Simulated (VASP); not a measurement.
# SiO2 (Quartz) (P3_121) in VASP: notebook, part 2 of 2

VASP 6.6.1. The steps go on from the part before.

## 3. Relaxation of shape and atoms at fixed volume, PBE (a relaxed cell with its volume scaled by 1.04)

The input, INCAR:

```
PREC     = Accurate       # precision mode
ENCUT    = 300            # plane-wave cutoff, eV
EDIFF    = 1E-7           # SCF threshold, eV
ISMEAR   = 0              # smearing method
SIGMA    = 0.03           # smearing width, eV
LREAL    = F              # projectors in reciprocal space
LASPH    = T              # aspherical terms in the spheres
NELM     = 80             # most SCF steps
ALGO     = Normal         # electronic algorithm
ISIF     = 4              # what is computed and relaxed
LWAVE    = F              # write WAVECAR
LCHARG   = F              # write CHGCAR
GGA      = PE             # functional
IBRION   = 2              # ionic algorithm
NSW      = 40             # ionic steps
EDIFFG   = -0.01          # ionic threshold
```

The input, KPOINTS:

```
regular mesh
0
Gamma
  3 3 3
```

The input, POSCAR:

```
SiO2                                    
1.0
    5.0354138495      0.0000000000     -0.0000000000
   -2.5177069248      4.3607963122     -0.0000000000
   -0.0000000000      0.0000000000      5.5492829178
  Si              O             
     3     6
Direct
     0.5294463342641106    0.0000000000000000    0.3333333332999970
     0.0000000000000000    0.5294463342641107    0.6666666667000030
     0.4705536657358893    0.4705536657358893    0.0000000000000000
     0.1473256390985345    0.4134048550789015    0.8797280972741534
     0.5865951449210984    0.7339207840196402    0.2130614305741504
     0.2660792159803598    0.8526743609014654    0.5463947639741563
     0.4134048550789014    0.1473256390985345    0.1202719027258466
     0.7339207840196402    0.5865951449210985    0.7869385694258496
     0.8526743609014654    0.2660792159803598    0.4536052360258437
```

Potentials or basis: VASP PAW PBE potentials, release 64 (Si, O_s).

On the command line:

```
> cat potpaw_PBE.64/Si/POTCAR potpaw_PBE.64/O_s/POTCAR > POTCAR
> mpirun -np 4 vasp_std > vasp.out
```

OUTCAR:

```text
PREC = Accurate
   ENCUT = 300
   EDIFF = 1E-7
   ISMEAR = 0
   LREAL = F
   LASPH = T
   NELM = 80
   ISIF = 4
   GGA = PE
   IBRION = 2
   NSW = 40
   EDIFFG = -0.01

 ion  position               nearest neighbor table
   1  0.529  0.000  0.333-   9 1.65   5 1.65   7 1.65   6 1.65   3 3.13   3 3.13   2 3.13   2 3.13

   2  0.000  0.529  0.667-   6 1.65   8 1.65   4 1.65   9 1.65   3 3.13   3 3.13   1 3.13   1 3.13

   3  0.471  0.471  0.000-   7 1.65   4 1.65   5 1.65   8 1.65   1 3.13   2 3.13   1 3.13   2 3.13

   4  0.147  0.413  0.880-   3 1.65   2 1.65
   5  0.587  0.734  0.213-   1 1.65   3 1.65
   6  0.266  0.853  0.546-   2 1.65   1 1.65
   7  0.413  0.147  0.120-   3 1.65   1 1.65
   8  0.734  0.587  0.787-   2 1.65   3 1.65
   9  0.853  0.266  0.454-   1 1.65   2 1.65

  LATTYP: Found a hexagonal cell.
 ALAT       =     5.0354138495
 C/A-ratio  =     1.1020510098

  Lattice vectors:

 A1 = (   5.0354138495,   0.0000000000,   0.0000000000)
 A2 = (  -2.5177069248,   4.3607963122,   0.0000000000)
 A3 = (   0.0000000000,   0.0000000000,   5.5492829178)

Analysis of symmetry for initial positions (statically):
=====================================================================
 Subroutine PRICEL returns:
 Original cell was already a primitive cell.

 Routine SETGRP: Setting up the symmetry group for a
 hexagonal supercell.

 Subroutine GETGRP returns: Found  6 space group operations
 (whereof  2 operations were pure point group operations)
 out of a pool of 24 trial point group operations.

The static configuration has the point symmetry C_2 .
 The point group associated with its full space group is D_3 .

Analysis of symmetry for dynamics (positions and initial velocities):
=====================================================================
 Subroutine PRICEL returns:
 Original cell was already a primitive cell.

 Routine SETGRP: Setting up the symmetry group for a
 hexagonal supercell.

 Subroutine GETGRP returns: Found  6 space group operations
 (whereof  2 operations were pure point group operations)
[... 123 lines left out ...]
   LORBIT       =      0    0 simple, 1 ext, 2 COOP (PROOUT), +10 PAW based schemes
   GGA     = PE    functional components
   LHFCALC =     F    Hartree Fock is set to
   AEXX    =    0.0000 exact exchange contribution
   IVDW    =     0    specifies the selected vdW correction
   LEPSILON=     F    determine dielectric tensor
   LRPA    =     F    only Hartree local field effects (RPA)
 conjugate gradient relaxation of ions
 non-spin polarized calculation
 Gauss-broadening in eV      SIGMA  =   0.03
  energy-cutoff  :      300.00
  volume of cell :      121.85
 maximum number of plane-waves:      1461
   NGX = 15   NGY = 15   NGZ = 15

--------------------------------------- Ionic step        1  -------------------------------------------

 number of electron      48.0000051 magnetization

 Free energy of the ion-electron system (eV)
  ---------------------------------------------------
  ext. energy  EPLUGINS =         0.00000000
  ---------------------------------------------------
  free energy    TOTEN  =       -70.73976958 eV

  energy without entropy =      -70.73976958  energy(sigma->0) =      -70.73976958

------------------------ aborting loop because EDIFF is reached ----------------------------------------

  FORCE on cell =-STRESS in cart. coord.  units (eV):
  Direction    XX          YY          ZZ          XY          YZ          ZX
  --------------------------------------------------------------------------------------
  -------------------------------------------------------------------------------------
  Total       -4.9367411     -4.9367411     -5.0722214      0.0000000      0.0000000      0.0000000
  in kB      -64.9102222    -64.9102222    -66.6915702      0.0000000      0.0000000      0.0000000
  external PRESSURE =     -65.5040049 kB  Pullay stress =       0.0000000 kB
[... 110 lines left out ...]
  FREE ENERGIE OF THE ION-ELECTRON SYSTEM (eV)
  ---------------------------------------------------
  free  energy   TOTEN  =       -70.7898395244 eV

  energy  without entropy=      -70.7898395244  energy(sigma->0) =      -70.78983952

[... ionic steps 4 to 14 ...]

--------------------------------------- Ionic step       15  -------------------------------------------

 number of electron      48.0000029 magnetization

------------------------ aborting loop because EDIFF is reached ----------------------------------------
[... 81 lines left out ...]
--------------------------------------- Ionic step       17  -------------------------------------------

 number of electron      48.0000025 magnetization

 Free energy of the ion-electron system (eV)
  ---------------------------------------------------
  ext. energy  EPLUGINS =         0.00000000
  ---------------------------------------------------
  free energy    TOTEN  =       -70.82266463 eV

  energy without entropy =      -70.82266463  energy(sigma->0) =      -70.82266463

 E-fermi :   1.0327     XC(G=0):  -8.8312

 val. band max:        0.8251883380   @ k =   0.3333   0.3333   0.0000
 cond. band min:       6.4583719656   @ k =   0.0000   0.0000   0.0000
 fundamental gap:      5.6331836277
 Fermi energy:         1.0326706959

 k-point     1 :       0.0000    0.0000    0.0000
  band No.  band energies     occupation
      1     -18.4335      2.00000
      2     -17.0049      2.00000
      3     -17.0049      2.00000
      4     -16.4181      2.00000
      5     -16.3616      2.00000
      6     -16.3616      2.00000
[... 270 lines left out ...]
  FREE ENERGIE OF THE ION-ELECTRON SYSTEM (eV)
  ---------------------------------------------------
  free  energy   TOTEN  =       -70.8226646349 eV

  energy  without entropy=      -70.8226646349  energy(sigma->0) =      -70.82266463

 reached required accuracy - stopping structural energy minimisation
```

OSZICAR:

```text
N       E                     dE             d eps       ncg     rms          rms(c)
DAV:   1     0.193746816965E+03    0.19375E+03   -0.18884E+04   464   0.918E+02
DAV:   2    -0.710173499261E+02   -0.26476E+03   -0.26106E+03   512   0.302E+02
DAV:   3    -0.799648681077E+02   -0.89475E+01   -0.89273E+01   560   0.554E+01
[... 157 lines left out ...]
DAV:   2    -0.708227023385E+02   -0.14016E-04   -0.84807E-04   552   0.190E-01    0.763E-02
DAV:   3    -0.708226797510E+02    0.22588E-04   -0.96890E-06   536   0.246E-02    0.521E-02
DAV:   4    -0.708226642783E+02    0.15473E-04   -0.22616E-05   536   0.389E-02    0.751E-03
DAV:   5    -0.708226646092E+02   -0.33090E-06   -0.36318E-06   528   0.125E-02    0.796E-03
DAV:   6    -0.708226646349E+02   -0.25712E-07   -0.25519E-08   336   0.108E-03
  17 F= -.70822665E+02 E0= -.70822665E+02  d E =-.183049E-03
```

Wall time 56 s (4 MPI ranks of AMD EPYC 7R43 (Zen 3), shared host); peak memory 0.08 GiB.

The run converged, but some of its settings lie outside the range that counts as converged, so its numbers aren't taken as properties of the crystal.

Results:

| Property | Result |
| --- | --- |
| Free energy | -70.8227 eV |
| Energy gained by relaxing | 9.2 meV/atom |
| Ionic steps | 17 |
| Largest force after relaxing | 0.005 eV/Å |
| Band gap on the k mesh | 5.63 eV, indirect (least direct gap 5.98 eV) |

Caveat: the k mesh is coarse (spacing up to 0.48 Å⁻¹), so the values aren't converged; the cutoff is under 1.25 times the usual one of these potentials, so pressure, stress and relaxed cells hold a basis-set (Pulay) error; an odd mesh through Γ misses points on the zone boundary, where band edges often lie.

## 4. Relaxation of shape and atoms at fixed volume, PBE (a relaxed cell with its volume scaled by 1.06)

INCAR is that of step 3.

KPOINTS is that of step 3.

POSCAR: that of step 3 with these lines changed.

```diff
@@ -2,5 +2,5 @@
 1.0
-    5.0354138495      0.0000000000     -0.0000000000
-   -2.5177069248      4.3607963122     -0.0000000000
-   -0.0000000000      0.0000000000      5.5492829178
+    5.0674874139      0.0000000000     -0.0000000000
+   -2.5337437070      4.3885728338     -0.0000000000
+   -0.0000000000      0.0000000000      5.5846296218
   Si              O
```

Potentials or basis: VASP PAW PBE potentials, release 64 (Si, O_s).

On the command line:

```
> cat potpaw_PBE.64/Si/POTCAR potpaw_PBE.64/O_s/POTCAR > POTCAR
> mpirun -np 4 vasp_std > vasp.out
```

OUTCAR:

```text
PREC = Accurate
   ENCUT = 300
   EDIFF = 1E-7
   ISMEAR = 0
   LREAL = F
   LASPH = T
   NELM = 80
   ISIF = 4
   GGA = PE
   IBRION = 2
   NSW = 40
   EDIFFG = -0.01

 ion  position               nearest neighbor table
   1  0.529  0.000  0.333-   9 1.66   5 1.66   7 1.66   6 1.66
   2  0.000  0.529  0.667-   6 1.66   8 1.66   4 1.66   9 1.66
   3  0.471  0.471  0.000-   4 1.66   7 1.66   8 1.66   5 1.66
   4  0.147  0.413  0.880-   3 1.66   2 1.66
   5  0.587  0.734  0.213-   1 1.66   3 1.66
   6  0.266  0.853  0.546-   2 1.66   1 1.66
   7  0.413  0.147  0.120-   3 1.66   1 1.66
   8  0.734  0.587  0.787-   2 1.66   3 1.66
   9  0.853  0.266  0.454-   1 1.66   2 1.66

  LATTYP: Found a hexagonal cell.
 ALAT       =     5.0674874139
 C/A-ratio  =     1.1020510098

  Lattice vectors:

[... 303 lines left out ...]

  energy  without entropy=      -70.7483446744  energy(sigma->0) =      -70.74834467

[... ionic steps 4 to 16 ...]

--------------------------------------- Ionic step       17  -------------------------------------------

 number of electron      48.0000009 magnetization

------------------------ aborting loop because EDIFF is reached ----------------------------------------
[... 81 lines left out ...]
--------------------------------------- Ionic step       19  -------------------------------------------

 number of electron      48.0000009 magnetization

 Free energy of the ion-electron system (eV)
  ---------------------------------------------------
  ext. energy  EPLUGINS =         0.00000000
  ---------------------------------------------------
  free energy    TOTEN  =       -70.82204348 eV

  energy without entropy =      -70.82204348  energy(sigma->0) =      -70.82204348

 E-fermi :   0.8837     XC(G=0):  -8.7235

 val. band max:        0.6837816419   @ k =   0.3333   0.3333   0.0000
 cond. band min:       6.2666979506   @ k =   0.0000   0.0000   0.0000
 fundamental gap:      5.5829163088
 Fermi energy:         0.8836761602

 k-point     1 :       0.0000    0.0000    0.0000
  band No.  band energies     occupation
      1     -18.5538      2.00000
      2     -17.1405      2.00000
      3     -17.1405      2.00000
      4     -16.5685      2.00000
      5     -16.5029      2.00000
      6     -16.5029      2.00000
[... 270 lines left out ...]
  FREE ENERGIE OF THE ION-ELECTRON SYSTEM (eV)
  ---------------------------------------------------
  free  energy   TOTEN  =       -70.8220434846 eV

  energy  without entropy=      -70.8220434846  energy(sigma->0) =      -70.82204348

 reached required accuracy - stopping structural energy minimisation
```

Wall time 77 s (4 MPI ranks of AMD EPYC 7R43 (Zen 3), shared host); peak memory 0.09 GiB.

The run converged, but some of its settings lie outside the range that counts as converged, so its numbers aren't taken as properties of the crystal.

Results:

```yaml
Free_energy: -70.8220 eV
Energy_gained_by_relaxing: 20.1 meV/atom
Ionic_steps: 19
Largest_force_after_relaxing: 0.008 eV/Å
Band_gap_on_the_k_mesh: 5.58 eV, indirect (least direct gap 5.91 eV)
```

Caveat: the k mesh is coarse (spacing up to 0.48 Å⁻¹), so the values aren't converged; the cutoff is under 1.25 times the usual one of these potentials, so pressure, stress and relaxed cells hold a basis-set (Pulay) error; an odd mesh through Γ misses points on the zone boundary, where band edges often lie.

## 5. Relaxation of cell and atoms, PBEsol

The input, INCAR:

```
PREC = Accurate
ENCUT = 600
EDIFF = 1E-6
ISMEAR = 0
SIGMA = 0.03
LREAL = F
LASPH = T
NELM = 80
ALGO = Normal
ISIF = 3
LWAVE = F
LCHARG = F
GGA = PS
IBRION = 2
NSW = 90
EDIFFG = -0.01
KPAR = 4
```

The input, KPOINTS:

```
Automatic mesh
0
Gamma
  6 6 5
```

The input, POSCAR:

```
SiO2
1.0
    4.9158000000      0.0000000000      0.0000000000
   -2.4579000000      4.2572076799      0.0000000000
    0.0000000000      0.0000000000      5.4091000000
Si O
3 6
Direct
    0.5303000000      0.0000000000      0.3333333333
    0.0000000000      0.5303000000      0.6666666667
    0.4697000000      0.4697000000      0.0000000000
    0.1462000000      0.4142000000      0.8810000000
    0.5858000000      0.7320000000      0.2143333333
    0.2680000000      0.8538000000      0.5476666667
    0.4142000000      0.1462000000      0.1190000000
    0.7320000000      0.5858000000      0.7856666667
    0.8538000000      0.2680000000      0.4523333333
```

Potentials or basis: VASP PAW PBE potentials, release 64 (Si, O).

On the command line:

```
> cat potpaw_PBE.64/Si/POTCAR potpaw_PBE.64/O/POTCAR > POTCAR
> mpirun -np 4 vasp_std > vasp.out
```

Run time: 85 s. Hardware: 4 MPI ranks of Intel Xeon Platinum 8488C (Sapphire Rapids), shared host; peak memory 0.3 GiB.

It converged, with:

```
Free energy                            : -74.0243 eV
Relaxed volume                         : 12.83 Å³/atom
Relaxed cell                           : a = 4.949 Å, b = 4.949 Å, c = 5.445 Å, α = 90.00°, β = 90.00°, γ = 120.00°
Space group after relaxing (to 0.05 Å) : P3_121 (No. 152)
Energy gained by relaxing              : 4.3 meV/atom
Ionic steps                            : 7
Pressure after relaxing                : 0.0 GPa
Largest force after relaxing           : 0.008 eV/Å
Band gap on the k mesh                 : 5.71 eV, indirect (least direct gap 6.02 eV)
```

Forces on the atoms (eV/Å):
```
Si  -0.008  0.000  0.000
Si   0.004 -0.007  0.000
Si   0.004  0.007  0.000
O   -0.006 -0.004 -0.004
O    0.006 -0.003 -0.004
O   -0.001  0.007 -0.004
O   -0.001 -0.007  0.004
O   -0.006  0.004  0.004
O    0.006  0.003  0.004
```

Step by step:
| step | energy change (eV) | largest force (eV/Å) | pressure (GPa) | volume (Å³) |
| --- | --- | --- | --- | --- |
| 1 | 0.0000 | 0.3017 | 4.60 | 113.20 |
| 2 | 0.0445 | 0.3965 | -6.18 | 119.22 |
| 3 | -0.0386 | 0.0140 | -0.06 | 115.59 |
| 4 | -0.0386 | 0.0173 | 0.04 | 115.54 |
| 5 | -0.0387 | 0.0130 | 0.03 | 115.52 |
| 6 | -0.0387 | 0.0195 | 0.04 | 115.50 |
| 7 | -0.0387 | 0.0082 | 0.02 | 115.50 |

Final structure:
```
CELL_PARAMETERS angstrom
4.94926 0.00000 0.00000
-2.47463 4.28619 0.00000
0.00000 0.00000 5.44460
ATOMIC_POSITIONS crystal
Si 0.53020 0.00000 0.33333
Si 0.00000 0.53020 0.66667
Si 0.46980 0.46980 0.00000
O 0.14507 0.41281 0.88151
O 0.58719 0.73227 0.21485
O 0.26773 0.85493 0.54818
O 0.41281 0.14507 0.11849
O 0.73227 0.58719 0.78515
O 0.85493 0.26773 0.45182
```

Levels at points of the mesh, in eV from the valence-band top:
| k point | band 22 | band 23 | band 24 | band 25 | band 26 | band 27 |
| --- | --- | --- | --- | --- | --- | --- |
| (0.00, 0.00, 0.00) | -0.69 | -0.31 | -0.31 | 5.71 | 9.03 | 9.03 |
| (0.50, 0.00, 0.00) | -0.76 | -0.27 | -0.04 | 7.94 | 8.71 | 9.39 |

Caveat: the PAW data sets were made with another functional, which shifts forces and pressure a little; an odd mesh through Γ misses points on the zone boundary, where band edges often lie.

## 6. Relaxation of cell and atoms, PBEsol

This run uses another cell than the first one, of 12.83 Å³/atom, 1.020 times its volume.

INCAR: that of step 5 with these lines changed.

```diff
@@ -2,3 +2,3 @@
 ENCUT = 600
-EDIFF = 1E-6
+EDIFF = 1E-7
 ISMEAR = 0
@@ -15,3 +15,3 @@
 NSW = 90
-EDIFFG = -0.01
+EDIFFG = -0.005
 KPAR = 4
```

KPOINTS is that of step 5.

The input, POSCAR:

```
SiO2                                    
1.0
    4.9492615053     -0.0000000000     -0.0000000000
   -2.4746307526      4.2861861935      0.0000000000
    0.0000000000     -0.0000000000      5.4445955816
  Si              O             
     3     6
Direct
     0.5302024311893215    0.0000000000000000    0.3333333332999970
     0.0000000000000000    0.5302024311893215    0.6666666667000030
     0.4697975688106786    0.4697975688106786    0.0000000000000000
     0.1450747731677078    0.4128081044749498    0.8815117623100620
     0.5871918955250506    0.7322666686927581    0.2148450956100592
     0.2677333313072417    0.8549252268322921    0.5481784290100650
     0.4128081044749496    0.1450747731677079    0.1184882376899378
     0.7322666686927580    0.5871918955250502    0.7851549043899410
     0.8549252268322924    0.2677333313072419    0.4518215709899349
```

Potentials or basis: VASP PAW PBE potentials, release 64 (Si, O).

On the command line:

```
> cat potpaw_PBE.64/Si/POTCAR potpaw_PBE.64/O/POTCAR > POTCAR
> mpirun -np 4 vasp_std > vasp.out
```

It took 58 s on 4 MPI ranks of Intel Xeon Platinum 8488C (Sapphire Rapids), shared host; peak memory 0.3 GiB.

It converged, with:

- Free energy: -74.0301 eV
- Energy gained by relaxing: 0.0 meV/atom
- Ionic steps: 3
- Pressure after relaxing: 0.0 GPa
- Largest force after relaxing: 0.005 eV/Å
- Band gap on the k mesh: 5.71 eV, indirect (least direct gap 6.02 eV)

Forces in eV/Å, atoms in the order of the input:
```
Si   0.002  0.000  0.000
Si  -0.001  0.002  0.000
Si  -0.001 -0.002  0.000
O    0.002 -0.004  0.001
O    0.003  0.004  0.001
O   -0.005  0.001  0.001
O   -0.005 -0.001 -0.001
O    0.002  0.004 -0.001
O    0.003 -0.004 -0.001
```

Final structure:
```
CELL_PARAMETERS angstrom
4.94929 0.00000 0.00000
-2.47465 4.28621 0.00000
0.00000 0.00000 5.44439
ATOMIC_POSITIONS crystal
Si 0.53018 0.00000 0.33333
Si 0.00000 0.53018 0.66667
Si 0.46982 0.46982 0.00000
O 0.14505 0.41279 0.88150
O 0.58721 0.73226 0.21483
O 0.26774 0.85495 0.54817
O 0.41279 0.14505 0.11850
O 0.73226 0.58721 0.78517
O 0.85495 0.26774 0.45183
```

Levels at points of the mesh, in eV from the valence-band top:
```tsv
k point	band 22	band 23	band 24	band 25	band 26	band 27
(0.00, 0.00, 0.00)	-0.69	-0.31	-0.31	5.71	9.03	9.03
(0.50, 0.00, 0.00)	-0.76	-0.27	-0.04	7.94	8.71	9.39
```

Caveat: the PAW data sets were made with another functional, which shifts forces and pressure a little; an odd mesh through Γ misses points on the zone boundary, where band edges often lie.
